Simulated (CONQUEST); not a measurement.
The system is Re3B.

```
CELL_PARAMETERS angstrom
2.89000 0.00000 0.00000
0.00000 7.25800 0.00000
0.00000 0.00000 9.31300
ATOMIC_POSITIONS crystal
Re 0.00000 0.93800 0.86550
Re 0.50000 0.93800 0.36550
Re 0.00000 0.43800 0.13450
Re 0.50000 0.43800 0.63450
Re 0.00000 0.06200 0.13450
Re 0.50000 0.06200 0.63450
Re 0.00000 0.56200 0.86550
Re 0.50000 0.56200 0.36550
Re 0.00000 0.25000 0.42620
Re 0.50000 0.25000 0.92620
Re 0.00000 0.75000 0.57380
Re 0.50000 0.75000 0.07380
B 0.00000 0.25000 0.74400
B 0.50000 0.25000 0.24400
B 0.00000 0.75000 0.25600
B 0.50000 0.75000 0.75600
```

```yaml
Program: CONQUEST 1.3
Task: single point
Functional: PBE
Potentials_or_basis: PseudoDojo NC PBE, DZP, grid cutoff 120 Ha
k_mesh: 7 × 3 × 2
Occupations: fermi-dirac, width 0.05 eV
Spin: no spin polarisation
```

On this cell: pressure 14.4 GPa; largest force 0.496 eV/Å; band gap on the k mesh none (metal or under the smearing width).

The same run follows on a disturbed copy (atoms moved at random, drawn with an rms of 0.05 Å):

```
Re B
1.0
     2.89000    0.00000    0.00000
     0.00000    7.25800    0.00000
     0.00000    0.00000    9.31300
Re B
12 4
Cartesian
  0.0544 6.8689 8.0453
  1.4994 6.8689 3.3888
  0.0808 3.1723 1.3014
  1.5258 3.1723 5.9579
  0.0220 0.4742 1.2471
  1.4670 0.4742 5.9036
  1.4416 4.0492 3.4158
  2.8866 4.0492 8.0723
  1.4421 1.8528 8.6743
  2.8871 1.8528 4.0178
  1.4069 5.4549 0.6635
  2.8519 5.4549 5.3200
  0.0226 1.8200 6.9620
  1.4676 1.8200 2.3055
  0.0046 5.4623 2.3561
  1.4496 5.4623 7.0126
```

Task: What does the disturbed cell give?

Result: The energy (extrapolated to zero smearing) moves by +27.5 meV/atom; pressure 15.1 GPa; largest force 1.697 eV/Å; band gap on the k mesh none (metal or under the smearing width).

Forces on the atoms (eV/Å):
```
Re  -0.805 -1.308  0.436
Re  -0.805 -1.308  0.436
Re  -1.377  0.212 -0.731
Re  -1.377  0.212 -0.731
Re   0.068 -0.106 -0.233
Re   0.068 -0.106 -0.233
Re   0.498  1.578  0.374
Re   0.498  1.578  0.374
Re   0.532 -0.326 -0.581
Re   0.532 -0.326 -0.581
Re   0.979  0.084  0.399
Re   0.979  0.084  0.399
B    0.150 -0.119  0.172
B    0.150 -0.119  0.172
B   -0.038 -0.002  0.182
B   -0.038 -0.002  0.182
```

Stress tensor (GPa, compression positive):
```
15.45 -0.41  0.16
-0.41 14.61  0.68
 0.16  0.68 15.28
```

Caveats: the basis of atomic orbitals isn't converged, which shifts pressures, moduli and gaps; the box holds several primitive cells, so bands are folded and the points are those of the box's own zone (some runs).

Time and hardware: of two timed runs behind this (PBE single point), the shorter took 3.8 min of wall time and the longer 6.8 min, on one thread of Intel Xeon 6975P-C (Granite Rapids). Launch command: `OMP_NUM_THREADS=1 Conquest`. The hosts were shared with other jobs, which can slow a run.
